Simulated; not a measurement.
## Where the states of GeI₂ lie

Space group P-3m1 (No. 164). a = 4.130 Å, b = 4.130 Å, c = 6.790 Å, α = 90.00°, β = 90.00°, γ = 120.00°
```json
{"atom": "Ge", "site": "1a", "symmetry": "-3m.", "x": "0.0000", "y": "0.0000", "z": "0.0000"}
{"atom": "I", "site": "2d", "symmetry": "3m.", "x": "0.3333", "y": "0.6667", "z": "0.2500"}
```

The runs use the primitive cell with vectors (4.130, 0.000, 0.000), (-2.065, 3.577, 0.000), (0.000, 0.000, 6.790) Å, to which the k mesh refers.

The structure is trigonal, space group P-3m1 (No. 164). The conventional cell has a = 4.130 Å, b = 4.130 Å, c = 6.790 Å, α = 90.00°, β = 90.00°, γ = 120.00°. Around Ge (site symmetry -3m) lie 6 I at 2.93 Å. Around I (site symmetry 3m) lie 3 Ge at 2.93 Å.

The cell is COD entry 9009105, as deposited and not checked against the literature; nothing was relaxed. Its inner coordinates are ideal values, not refined ones.

No spin–orbit coupling, which matters for the heavy atoms here.

These are results of DFT, PBE, all-electron LAPW, scalar-relativistic, not measurements.

The runs use a Γ-centred 8×8×5 k mesh, Fermi–Dirac smearing of 0.01 eV, basis error target 1 meV/atom, no spin polarisation.

States per eV and cell, averaged over 0.6 eV, from -4.7 to 3.5 eV, with energies (bin centres) from the valence-band top; empty bins are left out. The partial columns, the largest 4 alone, are projections on Löwdin-orthogonalised atomic shells (those that the program's projection atoms carry: the occupied ones and, for some elements, an empty d or f shell; other empty shells have no column), summed over atoms of an element. Weights on diffuse s and p shells depend on that basis and aren't pure angular character.

```csv
E (eV),total,I 5p,Ge 4p,Ge 4s,I 5s
-4.5,1.49,0.99,0.46,0.00,0.03
-3.9,1.79,1.24,0.49,0.01,0.03
-3.3,3.10,2.25,0.75,0.03,0.05
-2.7,2.58,1.95,0.56,0.02,0.03
-2.1,3.40,3.00,0.31,0.04,0.03
-1.5,4.07,3.88,0.12,0.03,0.01
-0.9,1.67,1.32,0.03,0.29,0.00
-0.3,1.91,1.43,0.03,0.42,0.00
2.1,0.30,0.05,0.22,0.00,0.03
2.7,3.11,0.73,2.04,0.00,0.12
3.3,4.07,1.17,2.44,0.00,0.10
```

**Question.** Which of the resolved shells contributes most in the top eV of the valence band?

**Answer.** I 5p, with 75 % of all states there; Ge 4s follows with 22 %.

Timing: the run behind this (3 atoms in its input) needed 52 s on one thread (processor not recorded). The program was a development build.
